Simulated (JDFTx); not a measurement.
# Cs (Fm-3m) in JDFTx: reference runs

Aim: a first look at Cs with PBE, on the cell as given and on a disturbed one.

Everything below comes from runs of JDFTx 1.7.0 (patched build). Logs are shortened: lines on timing, memory, paths and dates and some standing lists are left out, and cuts for length are marked. The log counts tension as positive stress, the text compression.

## (1) The structure

It takes space group Fm-3m (No. 225, cubic). Conventional cell: a = 7.897 Å, b = 7.897 Å, c = 7.897 Å, α = 90.00°, β = 90.00°, γ = 90.00°.

This isn't the form of Cs at room conditions, which is bcc.

## (2) Single point, PBE

File Cs.in:

```
lattice \
    0.0000000000     7.4612731967     7.4612731967 \
    7.4612731967     0.0000000000     7.4612731967 \
    7.4612731967     7.4612731967     0.0000000000
coords-type Lattice
ion Cs     0.0000000000     0.0000000000     0.0000000000 1

ion-species pseudo/Cs.upf
elec-cutoff 25
elec-ex-corr gga-PBE
kpoint-folding 6 6 6
elec-smearing Fermi 0.0018374661
elec-n-bands 10
electronic-SCF nIterations 100 energyDiffThreshold 1e-08
electronic-minimize nIterations 30 energyDiffThreshold 1e-7
converge-empty-states yes
forces-output-coords Cartesian

dump-name run.$VAR
dump End Ecomponents EigStats BandEigs Kpoints Forces Stress
```

Potentials or basis: PseudoDojo-SR-PBE-0.5-standard.

The run is started by

```
jdftx -c 1 -i Cs.in -o Cs.out
```

Log:

```text
*************** JDFTx 1.7.0 (patched build) ***************

[... 9 lines left out ...]
---------- Initializing the Grid ----------
R =
[            0      7.46127      7.46127  ]
[      7.46127            0      7.46127  ]
[      7.46127      7.46127            0  ]
unit cell volume = 830.747
G =
[  -0.421053   0.421053   0.421053  ]
[   0.421053  -0.421053   0.421053  ]
[   0.421053   0.421053  -0.421053  ]
Minimum fftbox size, Smin = [  48  48  48  ]
Chosen fftbox size, S = [  48  48  48  ]

---------- Exchange Correlation functional ----------
Initalized PBE GGA exchange.
Initalized PBE GGA correlation.

---------- Setting up pseudopotentials ----------
Width of ionic core gaussian charges (only for fluid interactions / plotting) set to 0

Reading pseudopotential file 'pseudo/Cs.upf':
  'Cs' pseudopotential, 'PBE' functional
  Generated using ONCVPSP code by D. R. Hamann
  9 valence electrons, 3 orbitals, 8 projectors, 1001 radial grid points, with lMax = 3
    5S    l: 0   occupation:  2.0   eigenvalue: -0.982388
    5P    l: 1   occupation:  6.0   eigenvalue: -0.496786
    6S    l: 0   occupation:  1.0   eigenvalue: -0.076670
  WARNING: large normalization error in atomic orbital 2s (integral: 0.961980).
  Core radius for overlap checks: 2.04 bohrs.

Initialized 1 species with 1 total atoms.

Folded 1 k-points by 6x6x6 to 216 k-points.

---------- Setting up k-points, bands, fillings ----------
Reduced to 16 k-points under symmetry.
Computing the number of bands and number of electrons
Calculating initial fillings.
nElectrons:   9.000000   nBands: 10   nStates: 16

----- Setting up reduced wavefunction bases (one per k-point) -----
average nbasis = 4961.375 , ideal nbasis = 4959.899

---------- Setting up ewald sum ----------
Optimum gaussian width for ewald sums = 3.803778 bohr.
Real space sum over 2197 unit cells with max indices [  6  6  6  ]
Reciprocal space sum over 2197 terms with max indices [  6  6  6  ]

---------- Allocating electronic variables ----------
Initializing wave functions:  linear combination of atomic orbitals
Note: number of bands (10) exceeds available atomic orbitals (5)
Cs pseudo-atom occupations:   s ( 2 1 )  p ( 6 )
	FillingsUpdate:  mu: +0.108821149  nElectrons: 9.000000
LCAOMinimize: Iter:   0  F: -20.4192217307093067  |grad|_K:  2.082e-05  alpha:  1.000e+00
	FillingsUpdate:  mu: +0.108821998  nElectrons: 9.000000
LCAOMinimize: Iter:   1  F: -20.4192220781992333  |grad|_K:  7.292e-07  alpha:  1.002e+00  linmin: -1.635e-04  cgtest: -4.497e-04
	FillingsUpdate:  mu: +0.108821733  nElectrons: 9.000000
LCAOMinimize: Iter:   2  F: -20.4192220786067757  |grad|_K:  1.967e-08  alpha:  9.596e-01  linmin:  6.660e-03  cgtest: -4.905e-02
LCAOMinimize: Converged (|Delta F|<1.000000e-06 for 2 iters).

-------- Electronic minimization -----------
Will mix electronic density at each iteration.
	FillingsUpdate:  mu: +0.108821733  nElectrons: 9.000000
	FillingsUpdate:  mu: +0.072424860  nElectrons: 9.000000
SCF: Cycle:  0   F: -20.441544420091027   dF: -2.232e-02   |Residual|: 3.392e-03   |deigs|: 1.831e-01
	FillingsUpdate:  mu: +0.071836729  nElectrons: 9.000000
SCF: Cycle:  1   F: -20.441723441770677   dF: -1.790e-04   |Residual|: 2.199e-03   |deigs|: 1.364e-02
	FillingsUpdate:  mu: +0.071488824  nElectrons: 9.000000
SCF: Cycle:  2   F: -20.441742896103559   dF: -1.945e-05   |Residual|: 9.789e-04   |deigs|: 3.277e-03
	FillingsUpdate:  mu: +0.071349631  nElectrons: 9.000000
SCF: Cycle:  3   F: -20.441744406376756   dF: -1.510e-06   |Residual|: 3.571e-04   |deigs|: 7.483e-04
	FillingsUpdate:  mu: +0.071267515  nElectrons: 9.000000
SCF: Cycle:  4   F: -20.441744728093742   dF: -3.217e-07   |Residual|: 1.113e-04   |deigs|: 5.259e-04
	FillingsUpdate:  mu: +0.071278116  nElectrons: 9.000000
SCF: Cycle:  5   F: -20.441744835846535   dF: -1.078e-07   |Residual|: 6.173e-05   |deigs|: 5.280e-04
	FillingsUpdate:  mu: +0.071277428  nElectrons: 9.000000
SCF: Cycle:  6   F: -20.441744874584796   dF: -3.874e-08   |Residual|: 2.186e-05   |deigs|: 5.778e-04
	FillingsUpdate:  mu: +0.071277881  nElectrons: 9.000000
SCF: Cycle:  7   F: -20.441744891338438   dF: -1.675e-08   |Residual|: 6.817e-06   |deigs|: 3.695e-04
	FillingsUpdate:  mu: +0.071279157  nElectrons: 9.000000
SCF: Cycle:  8   F: -20.441744898821675   dF: -7.483e-09   |Residual|: 2.316e-06   |deigs|: 2.044e-04
	FillingsUpdate:  mu: +0.071279258  nElectrons: 9.000000
SCF: Cycle:  9   F: -20.441744902519140   dF: -3.697e-09   |Residual|: 1.646e-06   |deigs|: 7.395e-05
SCF: Converged (|Delta E|<1.000000e-08 for 2 iters).

Setting wave functions to eigenvectors of Hamiltonian
Converging empty states (this may take a while):
EmptyStates: None of the convergence criteria satisfied.
|deigs|: 2.603e-04

# Stress tensor in Cartesian coordinates [Eh/a0^3]:
[  2.34703e-06            0            0  ]
[            0  2.34703e-06            0  ]
[            0            0  2.34703e-06  ]

# Ionic positions in lattice coordinates:
ion Cs   0.000000000000000   0.000000000000000   0.000000000000000 1

# Forces in Cartesian coordinates:
force Cs   0.000000000000000  -0.000000000000000   0.000000000000000 1

# Energy components:
   Eewald =      -12.4433799102636122
       EH =        5.1939792565879150
     Eloc =      -17.6766903764277572
      Enl =        3.2743673821197521
      Exc =       -6.8308230394536267
 Exc_core =        2.9346344859084037
       KE =        5.1066798357340391
-------------------------------------
     Etot =      -20.4412323657948853
       TS =        0.0005125367242531
-------------------------------------
        F =      -20.4417449025191402

IonicMinimize: Iter:   0  F: -20.441744902519140  |grad|_K:  0.000e+00
IonicMinimize: Converged (|grad|_K<1.000000e-04).

#--- Lowdin population analysis ---
# oxidation-state Cs +0.035

Dumping 'run.eigStats' ...
	eMin: -0.806056 at state 0 ( [ +0.000000 +0.000000 +0.000000 ] spin 0 )
	HOMO: +0.069643 at state 13 ( [ +0.166667 +0.333333 +0.500000 ] spin 0 )
	mu  : +0.071279
	LUMO: +0.071811 at state 3 ( [ +0.000000 +0.000000 +0.500000 ] spin 0 )
	eMax: +0.229810 at state 10 ( [ +0.000000 +0.333333 +0.500000 ] spin 0 )
	HOMO-LUMO gap: +0.002169
	Optical gap  : +0.045015 at state 7 ( [ +0.000000 +0.166667 -0.333333 ] spin 0 )
WARNING: the last solve of the electrons (or of bands or displaced states from it) ended unconverged.
Done!
```

Wall time 43 s (1 thread of Arm Neoverse V1, shared host); peak memory 0.1 GiB.

Results:

```
Free energy            : -556.2482 eV
Pressure               : -0.1 GPa
Band gap on the k mesh : none (metal or under the smearing width)
```

Caveat: the empty levels aren't tightly converged. The run has no spin-orbit coupling, so splittings on Cs are missing.

## (3) Single point, PBE (cell strained at random at fixed volume)

Cs.in: that of step 2 with these lines changed.

```diff
@@ -1,7 +1,7 @@
 lattice \
-    0.0000000000     7.4612731967     7.4612731967 \
-    7.4612731967     0.0000000000     7.4612731967 \
-    7.4612731967     7.4612731967     0.0000000000
+   -0.1568850629     7.3562691662     7.3750530438 \
+    7.3872361082    -0.1157570635     7.3648938762 \
+    7.4612547907     7.4201267914    -0.1345428309
 coords-type Lattice
-ion Cs     0.0000000000     0.0000000000     0.0000000000 1
+ion Cs     0.0037580000     0.0101000000    -0.0040670000 1
```

Potentials or basis: PseudoDojo-SR-PBE-0.5-standard.

The run is started by

```
jdftx -c 1 -i Cs.in -o Cs.out
```

Log:

```text
*************** JDFTx 1.7.0 (patched build) ***************

Input parsed successfully to the following command list (including defaults):
[... the input with its defaults ...]

---------- Setting up symmetries ----------

Found 2 point-group symmetries of the bravais lattice
Found 2 space-group symmetries with basis
Applied RMS atom displacement 0 bohrs to make symmetries exact.

---------- Initializing the Grid ----------
R =
[    -0.156885      7.35627      7.37505  ]
[      7.38724    -0.115757      7.36489  ]
[      7.46125      7.42013    -0.134543  ]
unit cell volume = 830.747
G =
[  -0.413205   0.421378   0.416222  ]
[    0.42313  -0.416027   0.420797  ]
[   0.421109   0.423931  -0.410871  ]
Minimum fftbox size, Smin = [  48  48  48  ]
Chosen fftbox size, S = [  48  48  48  ]

---------- Exchange Correlation functional ----------
Initalized PBE GGA exchange.
Initalized PBE GGA correlation.

---------- Setting up pseudopotentials ----------
Width of ionic core gaussian charges (only for fluid interactions / plotting) set to 0

Reading pseudopotential file 'pseudo/Cs.upf':
  'Cs' pseudopotential, 'PBE' functional
  Generated using ONCVPSP code by D. R. Hamann
  9 valence electrons, 3 orbitals, 8 projectors, 1001 radial grid points, with lMax = 3
    5S    l: 0   occupation:  2.0   eigenvalue: -0.982388
    5P    l: 1   occupation:  6.0   eigenvalue: -0.496786
    6S    l: 0   occupation:  1.0   eigenvalue: -0.076670
  WARNING: large normalization error in atomic orbital 2s (integral: 0.961980).
  Core radius for overlap checks: 2.04 bohrs.

Initialized 1 species with 1 total atoms.

Folded 1 k-points by 6x6x6 to 216 k-points.

---------- Setting up k-points, bands, fillings ----------
Reduced to 112 k-points under symmetry.
Computing the number of bands and number of electrons
Calculating initial fillings.
nElectrons:   9.000000   nBands: 10   nStates: 112

----- Setting up reduced wavefunction bases (one per k-point) -----
average nbasis = 4960.208 , ideal nbasis = 4959.899

---------- Setting up ewald sum ----------
Optimum gaussian width for ewald sums = 3.798157 bohr.
Real space sum over 2197 unit cells with max indices [  6  6  6  ]
Reciprocal space sum over 2197 terms with max indices [  6  6  6  ]

---------- Allocating electronic variables ----------
Initializing wave functions:  linear combination of atomic orbitals
Note: number of bands (10) exceeds available atomic orbitals (5)
Cs pseudo-atom occupations:   s ( 2 1 )  p ( 6 )
	FillingsUpdate:  mu: +0.108959445  nElectrons: 9.000000
LCAOMinimize: Iter:   0  F: -20.4193308417541388  |grad|_K:  9.110e-06  alpha:  1.000e+00
	FillingsUpdate:  mu: +0.108959220  nElectrons: 9.000000
LCAOMinimize: Iter:   1  F: -20.4193313098008602  |grad|_K:  2.854e-07  alpha:  1.007e+00  linmin: -1.158e-04  cgtest: -7.161e-04
	FillingsUpdate:  mu: +0.108958939  nElectrons: 9.000000
LCAOMinimize: Iter:   2  F: -20.4193313102343055  |grad|_K:  6.464e-09  alpha:  9.499e-01  linmin: -2.752e-03  cgtest:  2.507e-02
LCAOMinimize: Encountered beta<0, resetting CG.
LCAOMinimize: Converged (|Delta F|<1.000000e-06 for 2 iters).

-------- Electronic minimization -----------
Will mix electronic density at each iteration.
	FillingsUpdate:  mu: +0.108958939  nElectrons: 9.000000
	FillingsUpdate:  mu: +0.072433416  nElectrons: 9.000000
SCF: Cycle:  0   F: -20.441536527422365   dF: -2.221e-02   |Residual|: 3.365e-03   |deigs|: 1.864e-01
	FillingsUpdate:  mu: +0.071881310  nElectrons: 9.000000
SCF: Cycle:  1   F: -20.441707906358150   dF: -1.714e-04   |Residual|: 2.167e-03   |deigs|: 1.336e-02
	FillingsUpdate:  mu: +0.071533473  nElectrons: 9.000000
SCF: Cycle:  2   F: -20.441728595963870   dF: -2.069e-05   |Residual|: 9.633e-04   |deigs|: 3.598e-03
	FillingsUpdate:  mu: +0.071399622  nElectrons: 9.000000
SCF: Cycle:  3   F: -20.441730361055985   dF: -1.765e-06   |Residual|: 3.452e-04   |deigs|: 8.496e-04
	FillingsUpdate:  mu: +0.071320594  nElectrons: 9.000000
SCF: Cycle:  4   F: -20.441730790888119   dF: -4.298e-07   |Residual|: 1.083e-04   |deigs|: 6.542e-04
	FillingsUpdate:  mu: +0.071332005  nElectrons: 9.000000
SCF: Cycle:  5   F: -20.441730937731297   dF: -1.468e-07   |Residual|: 5.087e-05   |deigs|: 3.358e-04
	FillingsUpdate:  mu: +0.071330727  nElectrons: 9.000000
SCF: Cycle:  6   F: -20.441730997583548   dF: -5.985e-08   |Residual|: 2.121e-05   |deigs|: 2.289e-04
	FillingsUpdate:  mu: +0.071332923  nElectrons: 9.000000
SCF: Cycle:  7   F: -20.441731021413137   dF: -2.383e-08   |Residual|: 3.324e-06   |deigs|: 1.246e-04
	FillingsUpdate:  mu: +0.071333495  nElectrons: 9.000000
SCF: Cycle:  8   F: -20.441731033071807   dF: -1.166e-08   |Residual|: 2.704e-06   |deigs|: 8.523e-05
	FillingsUpdate:  mu: +0.071333420  nElectrons: 9.000000
SCF: Cycle:  9   F: -20.441731038926736   dF: -5.855e-09   |Residual|: 1.705e-06   |deigs|: 6.319e-05
	FillingsUpdate:  mu: +0.071333369  nElectrons: 9.000000
SCF: Cycle: 10   F: -20.441731042029051   dF: -3.102e-09   |Residual|: 8.595e-07   |deigs|: 4.888e-05
SCF: Converged (|Delta E|<1.000000e-08 for 2 iters).

Setting wave functions to eigenvectors of Hamiltonian
Converging empty states (this may take a while):
EmptyStates: None of the convergence criteria satisfied.
|deigs|: 4.073e-04

# Stress tensor in Cartesian coordinates [Eh/a0^3]:
[    2.337e-06 -5.62845e-07 -7.38863e-07  ]
[ -5.62845e-07  2.31843e-06 -3.87752e-07  ]
[ -7.38863e-07 -3.87752e-07  2.37556e-06  ]

# Ionic positions in lattice coordinates:
ion Cs   0.003758000000000   0.010100000000000  -0.004067000000000 1

# Forces in Cartesian coordinates:
force Cs   0.000000000000000   0.000000000000000   0.000000000000000 1

# Energy components:
   Eewald =      -12.4420390168743147
       EH =        5.1951995736822880
     Eloc =      -17.6792464331881618
      Enl =        3.2743698335087510
      Exc =       -6.8308315289158346
 Exc_core =        2.9346345106343477
       KE =        5.1066956113012401
-------------------------------------
     Etot =      -20.4412174498516848
       TS =        0.0005135921773658
-------------------------------------
        F =      -20.4417310420290512

IonicMinimize: Iter:   0  F: -20.441731042029051  |grad|_K:  0.000e+00
IonicMinimize: Converged (|grad|_K<1.000000e-04).

#--- Lowdin population analysis ---
# oxidation-state Cs +0.036

Dumping 'run.eigStats' ...
	eMin: -0.806071 at state 0 ( [ +0.000000 +0.000000 +0.000000 ] spin 0 )
	HOMO: +0.071250 at state 3 ( [ +0.000000 +0.000000 +0.500000 ] spin 0 )
	mu  : +0.071333
	LUMO: +0.071568 at state 16 ( [ +0.000000 +0.500000 +0.000000 ] spin 0 )
	eMax: +0.232677 at state 41 ( [ +0.166667 +0.500000 +0.500000 ] spin 0 )
	HOMO-LUMO gap: +0.000318
	Optical gap  : +0.025858 at state 92 ( [ +0.500000 +0.000000 +0.000000 ] spin 0 )
WARNING: the last solve of the electrons (or of bands or displaced states from it) ended unconverged.
Done!
```

It took 5.1 min on 1 thread of Arm Neoverse V1, shared host; peak memory 0.41 GiB.

Results:

* Free energy: -556.2478 eV
* Pressure: -0.1 GPa
* Band gap on the k mesh: none (metal or under the smearing width)

Caveat: the empty levels aren't tightly converged. Spin-orbit coupling is left out, which matters for the levels of Cs.
